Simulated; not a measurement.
**Mo2C: zone-centre modes**

Computed with DFT PBE, scalar-relativistic, plane waves, PAW. Plane waves to 420 eV; Γ-centred k mesh 18×18×10; Fermi-Dirac smearing of 0.15 eV. No spin polarisation. Phonons by linear response, acoustic sum rule imposed.

Equilibrium structure at this level:
```xyz
3
Lattice="3.0594 0.0000 0.0000 -1.5297 2.6495 0.0000 0.0000 0.0000 4.6651" Properties=species:S:1:pos:R:3 pbc="T T T"
Mo    0.0000    1.7663    1.1666
Mo    1.5297    0.8832    3.4985
C     0.0000    0.0000    2.3325
```

It was relaxed at this level from a Materials Project cell. In a metal, frequencies depend on the k mesh and the smearing, soft modes most.

**Question.** Is this structure stable against zone-centre distortions?

**Answer.** Yes, at Γ: no optical mode is imaginary. Strains and other wave vectors aren't tested by this run.

**Question.** List the optical modes at Γ (i marks imaginary ones).

**Answer.**
```
frequency (THz)  degeneracy
           5.36           2
           8.51           1
          17.85           1
          18.03           2
```

Run time: the PBE phonon run behind this needed 7.3 min on one thread of Intel Xeon Platinum 8259CL (Skylake/Cascade Lake), with a peak memory of 1.8 GiB. The command was `dft run input.yaml --threads 1 --pin off --max-ram 2560MiB --backend cpu --events-out ev --progress --plain --runs-dir out`. The host was shared, and the program was a development build.
